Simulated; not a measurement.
Sr₂BN₂Br (R-3m) from a database structure, relaxed with r2SCAN in a PAW code. Space group R-3m (No. 166), trigonal; a = 4.121 Å, c = 26.591 Å in the conventional setting, 21.73 Å³ an atom. Around Sr lie 3 N at 2.52 Å and 3 Br at 3.29 Å; around B lie 2 N at 1.34 Å; around Br lie 6 Sr at 3.29 Å; around N lie 1 B at 1.34 Å and 3 Sr at 2.52 Å.

The axes x, y and z are those of this cell:
```
Sr B Br N
1.0
     2.06066    1.18972    8.86377
    -2.06066    1.18972    8.86377
     0.00000   -2.37945    8.86377
Sr B Br N
2 1 1 2
Direct
  0.24797 0.24797 0.24797
  0.75203 0.75203 0.75203
  0.50000 0.50000 0.50000
  0.00000 0.00000 0.00000
  0.44955 0.44955 0.44955
  0.55045 0.55045 0.55045
```

Unstrained: The PBE gap is indirect, 2.455 eV (L to Γ), below the direct gap of 2.931 eV at Γ. With r2SCAN the valence top lies at L and the conduction bottom at Γ, 2.840 eV higher; the smallest vertical gap, at Γ, is 3.314 eV. HSE06 gives an indirect gap of 3.536 eV, from L to Γ; the least direct gap is 4.022 eV at Γ. Meshes: PBE 8×8×8, r2SCAN 8×8×8, HSE06 4×4×4. Strains are changes of length per length, and xy shears are angles. After each strain the atoms were relaxed again with r2SCAN in this cell and within any symmetry left, so distortions that break it or need a larger cell weren't tested; points keep the names that they have in the unstrained zone. No spin polarisation and no zero-point or thermal motion.

Q: Apply uniaxial +5.21 % along z, other directions held. How far does the gap move, against the unstrained cell?

A: PBE: the gap goes from 2.455 to 2.406 eV (-0.049 eV). r2SCAN: the gap goes from 2.840 to 2.790 eV (-0.050 eV). HSE06: the gap goes from 3.536 to 3.475 eV (-0.061 eV). The r2SCAN energy rises by 13.4 meV an atom.

Q: Estimate what biaxial +5.25 % in x and y, z held does to the gap.

A: PBE: the gap goes from 2.455 to 2.046 eV (-0.409 eV); the edges go from L → Γ to (-0.021, -0.021, 0.479) → Γ. r2SCAN: the gap goes from 2.840 to 2.400 eV (-0.440 eV). HSE06: the gap goes from 3.536 to 3.081 eV (-0.455 eV); the edges go from L → Γ to (-0.021, -0.021, 0.479) → Γ. The r2SCAN energy rises by 41.0 meV an atom.

Q: Apply xy shear, engineering strain (angle) -3.7 %. How far does the gap move, against the unstrained cell?

A: PBE: the gap goes from 2.455 to 2.420 eV (-0.035 eV); the L points, equivalent before, split by 59 meV, and the valence top lies at those like (0, 1/2, 0). r2SCAN: the gap goes from 2.840 to 2.803 eV (-0.037 eV); the L points, equivalent before, split by 60 meV, and the valence top lies at those like (0, 1/2, 0). HSE06: the gap goes from 3.536 to 3.498 eV (-0.038 eV); the L points, equivalent before, split by 64 meV, and the valence top lies at those like (0, 1/2, 0). The r2SCAN energy rises by 2.1 meV an atom.

Spin-orbit coupling is left out.

Where an edge lies off the special points, it is a point of the mesh or the k point where a search put PBE's edge or least direct gap, reused for the other functionals, whose own edges may lie a little apart.

Coordinates of k points refer to the reciprocal vectors of the primitive cell of the runs.

Wall times with 6 atoms in the input: PBE single point (4 runs), 4.6 to 20 s each; r2SCAN single point (4 runs), 11 to 36 s each; HSE06 single point (4 runs), 82 s to 2.3 min each. They ran on 4 threads of Arm Neoverse V1. Launch command: `dft run input.yaml --threads 4 --pin off --max-ram 4608MiB --backend cpu --events-out ev --progress --plain --runs-dir out`. Each time covers all that its run computed. The hosts were shared with other jobs. The program was a development build.
